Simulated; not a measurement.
Ga:

```
CELL_PARAMETERS angstrom
1.38300 -4.02650 0.00000
1.38300 4.02650 0.00000
-0.11745 0.00000 3.32993
ATOMIC_POSITIONS crystal
Ga 0.13100 0.86900 0.75000
Ga 0.86900 0.13100 0.25000
```

This isn't the form of Ga at room conditions, which is orthorhombic.

```yaml
Program: an electronic-structure code
Task: relaxation of cell and atoms
Functional: BLYP
Potentials_or_basis: all-electron LAPW, scalar-relativistic
Basis_error_allowed: 0.001 eV/atom
k_mesh: 10 × 10 × 8
Occupations: fermi-dirac, width 0.05 eV
Spin: no spin polarisation
```

At the start: volume 18.54 Å³/atom.

Task: Where does the relaxation end?

Result: Over 12 steps the energy falls by 67.5 meV/atom and the volume is 21.80 Å³/atom (+17.5 %); space group Cmcm (No. 63, to 0.05 Å).

The path:
```
step  energy change (eV)  largest force (eV/Å)  volume (Å³)
   1              0.0000                0.1612        37.09
   2             -0.1163                0.0920        41.75
   3             -0.1273                0.0272        43.11
   4             -0.1302                0.0740        44.11
   5             -0.1319                0.0118        43.86
   6             -0.1324                0.0090        43.75
   7             -0.1332                0.0363        43.40
   8             -0.1334                0.0312        42.93
   9             -0.1345                0.0368        43.55
  10             -0.1349                0.0056        43.66
  11             -0.1349                0.0002        43.59
  12             -0.1350                0.0004        43.59
```

Final structure:
```xyz
2
Lattice="1.5303 -4.2173 0.0279 1.5303 4.2173 0.0279 -0.0628 0.0000 3.3761" Properties=species:S:1:pos:R:3 pbc="T T T"
Ga    1.4832    3.0698    2.5600
Ga    1.5146   -3.0698    0.8719
```

Caveat: the volume moved by over 15 %.

Time and hardware: a run of the BLYP cell relaxation behind this (2 atoms in its input) took 6.7 min of wall time on one thread of Arm Neoverse V2, with a peak memory of 0.63 GiB. Launch command: `dft run input.yaml --threads 1 --pin off --max-ram 3072MiB --backend cpu --events-out ev --progress --plain --runs-dir out`. The host was shared, and the program was a development build.
